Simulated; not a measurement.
## Run on GdMg (Pm-3m) — free moments

Method: DFT, PBE, all-electron LAPW, scalar-relativistic.

Command: `dft run input.yaml --threads 1 --pin off --max-ram 3072MiB --backend cpu --events-out ev --progress --plain --runs-dir out`

```yaml
crystal:
  lattice:
    - [3.824, 0.0, 0.0]
    - [0.0, 3.824, 0.0]
    - [0.0, 0.0, 3.824]
  atoms:
    - { symbol: Gd, position: [0.0, 0.0, 0.0], spin: 7.2 }
    - { symbol: Mg, position: [0.5, 0.5, 0.5] }
magnetization:
  spin_polarized: true
kpoints:
  mp_grid: { grid: [9, 9, 9] }
scf:
  occupations: { method: fermi_dirac, width: 0.05 }
hamiltonian:
  xc: pbe
  pseudopotentials: { kind: all_electron, lapw: { basis_error: 0.001 } }
output:
  forces: true
  stress: true
  eigenvalues: false
  populations: true
  dos: { projected: true, de: 0.1, e_range: [-8, 5] }
```

Output:

```
settings of this run that can trade accuracy for cost: output.eigenvalues: false. Do not mix this run's numbers with those of runs without the same settings; the input reference describes each key
Gd: projections on atomic orbitals take those of the free atom 1s2 2s2 2p6 3s2 3p6 3d10 4s2 4p6 4d10 4f7 5s2 5p6 5d1 6s2, of charge +0.00 (hamiltonian.pseudopotentials.projection_atoms)
Mg: projections on atomic orbitals take those of the free atom 1s2 2s2 2p6 3s2, of charge +0.00 (hamiltonian.pseudopotentials.projection_atoms)
LAPW: plane waves up to 6.080 Å⁻¹, error target 1.0e-3 eV per atom; small_component_spin mean_spin; Mg in spheres of 1.447 Å, 10 of its electrons in bands, Dirac shells []; Gd in spheres of 1.865 Å, 28 of its electrons in bands, Dirac shells [] (how accurate: hamiltonian.pseudopotentials.lapw.basis_error, Limitations)
Engine: dft
Pseudopotentials: kind: all_electron
Pseudopotential: Gd, LAPW, valence charge 28, lapw/all_electron/scalar/gaussian/Gd, Koelling and Harmon's equation, gaussian nucleus
Pseudopotential: Mg, LAPW, valence charge 10, lapw/all_electron/scalar/gaussian/Mg, Koelling and Harmon's equation, gaussian nucleus
Functional definition: PBE
  parameter kappa = 0.804
  parameter beta = 0.06672455060314922
  exchange = pbe_x(kappa = kappa, mu = beta*pi^2/3)
  correlation = pbe_c(beta = beta)
Crystal: 2 atoms, lattice volume = 55.918 Å³
Basis set: ecut = 140.8551815066323 eV, 203 PW (Γ), exchange–correlation at level 2
Bands: 28, of which v1, the nominal top of the filled ones, is band 19 counted from 1 (18 counted from 0)
Symmetry: 48 space group operations
Space group: Pm-3m (ITA 221), of the structure as read, at distance tolerance 3.8e-5 Å
Magnetic group: BNS 221.92 (UNI 1594), of the structure as read, at distance tolerance 3.8e-5 Å
k-points: 35 of 729
Non-local potential: Gd, projectors of the file, none
Non-local potential: Mg, projectors of the file, none
Initial density: superposition of atomic densities (chi_scale 0.1, normalization cell)
Starting moments: Σ|m| = 7.2 μB on 1 of 2 sites
Initial wavefunctions: plane waves of lowest kinetic energy (no species holds an atomic orbital)
Functional: x = pbe(κ = 0.804, μ = 0.2195149727645171), c = pbe(β = 0.06672455060314922)
iter 1 solved again at ethr=1.25e-4 eV; its pass at ethr=1.00e-1 eV (dr2=4.76e-2 eV) is discarded
SCF iter   1: F=—  HF=-312144.772674 eV  |F-HF|=—  |Δ(HF+E_count)|=         —  Δρ=5.65e-3 (↑5.65e-3 ↓5.05e-3)  dr2=4.78e-2  dr2_m=5.47e-3  M=7.499 μB ∫|m|=7.500 μB  β_m=0.30  ethr=1.25e-4  ⟨swp⟩=2.9  Hψ=12898  notcnv=0
Mixer restart at iter 1: flushing history
preconditioner: auto → Kerker (q_TF=auto, 2.558 Å⁻¹)  [metal: Δε(μ)=0.007 eV  Ē_g=5.613 eV  σ=0.050 eV  W_gap=0.03  n_scr=18 (ndim 8)  ℏωp=17.2 eV  f_vac=0.000  D(μ)=2.20/eV (n_scr^D=18)]
[...]
the basis was enlarged: its passes take 322.6 KiB over the memory plan, 2 of 2 planned eigensolver slots
[...]
SCF iter   8: F=—  HF=-312144.886363 eV  |F-HF|=—  |Δ(HF+E_count)|=   4.72e-6  Δρ=1.68e-5 (↑1.68e-5 ↓1.26e-5)  dr2=1.12e-6  dr2_m=1.27e-8  M=7.597 μB ∫|m|=7.599 μB  β_m=0.83  ethr=6.05e-9  ⟨swp⟩=3.0  Hψ=5895  notcnv=0
[...]
Internal energy: -312144.866526 eV  (E = F + TS)
E sigma→0 (E₀):  -312144.876445 eV
Entropy (-TS):   -0.019837 eV (-9.918 meV/atom)
Fermi energy:    10.512989 eV
--- Per-component energies (eV) ---
  E_band       = -1668.299335
  E_kinetic    = 338831.939101
  E_xc         = -7252.593187
  E_electrostatic = -643724.212440  (all electrons and nuclei)
  E_smearing   = -0.019837  (= −TS)
  E_closure    = 0.000000  (closes the sum)
  E_atoms      = -312129.068243  (free atoms, spherical and without spin; not in F)
  Σ components = -312144.886363   (vs F -312144.886363, Δ=0.00e0)
  Basis errors (estimates in eV, not in F): energy 2.8e-4 per atom: plane waves 2.0e-4 (1.0e-4 summed), levels above the bands 5.7e-44, relativity 1.3e-7, radial functions 7.5e-5, core shells 8.8e-8; eigenvalues (radial functions only) 3.5e-6; not estimated: angular momenta, meshes, grids; target (lapw.basis_error) 1.0e-3; muffin-tin radii Mg 1.447 Å, Gd 1.865 Å
--- Forces (eV/Å), atoms counted from 1 ---
  atom   1  Gd     0.00000000     0.00000000     0.00000000
  atom   2  Mg    -0.00000000     0.00000000    -0.00000000
  max |Σ_I F_I| component: 4.44e-31 eV/Å
--- Stress (GPa, compression-positive) ---
        0.336961      -0.000000       0.000000
       -0.000000       0.336961       0.000000
        0.000000       0.000000       0.336961
  P = ⅓ Tr σ = 0.3370 GPa (3.370 kbar)
--- Band table (eV; the first three rows and the last of 70) ---
  k-point 0 ↑: bands = ["-133.0385", "-133.0385", "-133.0270", "-133.0270", "-133.0270", "-64.8495", "-34.7659", "-31.6063", "-31.6063", "-31.6063", "-12.0942", "-12.0942", "-12.0942", "4.7155", "5.7881", "5.7881", "5.7881", "5.7985", "5.7985", "5.7985", "5.8077", "9.7742", "9.7742", "13.9047", "13.9047", "13.9047", "15.2050", "15.2050"]
  k-point 1 ↑: bands = ["-133.0385", "-133.0385", "-133.0270", "-133.0270", "-133.0270", "-64.8495", "-34.7648", "-31.6065", "-31.6063", "-31.6063", "-12.1211", "-12.0920", "-12.0920", "4.8791", "5.7815", "5.7899", "5.7899", "5.7955", "5.8010", "5.8010", "5.8064", "9.7938", "9.8466", "13.3888", "13.3888", "13.9388", "14.7124", "15.7910"]
  k-point 2 ↑: bands = ["-133.0385", "-133.0385", "-133.0270", "-133.0270", "-133.0270", "-64.8495", "-34.7620", "-31.6070", "-31.6062", "-31.6062", "-12.1884", "-12.0863", "-12.0863", "5.3480", "5.7669", "5.7880", "5.7924", "5.7924", "5.8033", "5.8099", "5.8099", "9.6543", "10.0440", "12.6555", "12.6555", "14.0276", "14.1627", "16.7427"]
  k-point 34 ↓: bands = ["-127.1420", "-127.1420", "-127.1420", "-127.1330", "-127.1330", "-64.8492", "-31.6079", "-31.6078", "-31.6078", "-31.5658", "-9.9156", "-9.9145", "-9.9145", "9.2323", "9.5268", "9.5268", "10.7093", "11.0064", "11.0091", "11.0091", "11.0398", "11.0495", "11.0495", "13.1012", "14.3453", "14.6100", "14.6100", "17.1630"]
--- Löwdin populations: 2 sites ---
  site symbol       q [e]    m [muB]
     0     Gd     64.6438     7.5588
     1     Mg     10.9948    -0.0259
  spilling = 0.004756 (of n_electrons = 76.000000)
settings of this run that can trade accuracy for cost: output.eigenvalues: false. Do not mix this run's numbers with those of runs without the same settings; the input reference describes each key
```

populations.tsv:

```
# site	symbol	l	j	q_up	q_dn
# orbitals = lowdin
# n_electrons = 76.000000
# spilling = 0.004756
# projection_atom_Gd: 1s2 2s2 2p6 3s2 3p6 3d10 4s2 4p6 4d10 4f7 5s2 5p6 5d1 6s2
# projection_atom_Mg: 1s2 2s2 2p6 3s2
0	Gd	0_1S	-	1.000000	1.000000
0	Gd	0_2S	-	0.999995	0.999995
0	Gd	0_3S	-	0.999932	0.999930
0	Gd	0_4S	-	0.999263	0.999265
0	Gd	0_5S	-	0.987200	0.989213
0	Gd	0_6S	-	0.493785	0.474743
0	Gd	1_2P	-	3.000000	3.000000
0	Gd	1_3P	-	2.999999	2.999999
0	Gd	1_4P	-	2.999969	2.999956
0	Gd	1_5P	-	2.994844	2.987361
0	Gd	2_3D	-	4.999999	4.999998
0	Gd	2_4D	-	4.999983	4.999958
0	Gd	2_5D	-	1.630375	0.971653
0	Gd	3_4F	-	6.995926	0.120440
1	Mg	0_1S	-	0.999929	0.999924
1	Mg	0_2S	-	0.992998	0.992603
1	Mg	0_3S	-	0.492438	0.519109
1	Mg	1_2P	-	2.999065	2.998712
```

Site moments (μB): Gd1 7.40, Mg2 0.03. Cell moment 7.60 μB.

The magnetic group in the log treats spin as a scalar label, without spin–orbit coupling.

Without U a semilocal functional puts the f levels too near the Fermi level, which can change moments and the order of magnetic states; site and cell moments are spin moments. Spin–orbit coupling is left out although heavy atoms are present. With open f shells a run can end in a state that isn't the lowest. The magnetic state is the one that this cell and start allow. It needn't be the compound's measured order, which may need a larger cell or be absent.

It took 21 s on 1 thread of Arm Neoverse V1, on a shared host, peak memory 0.39 GiB.
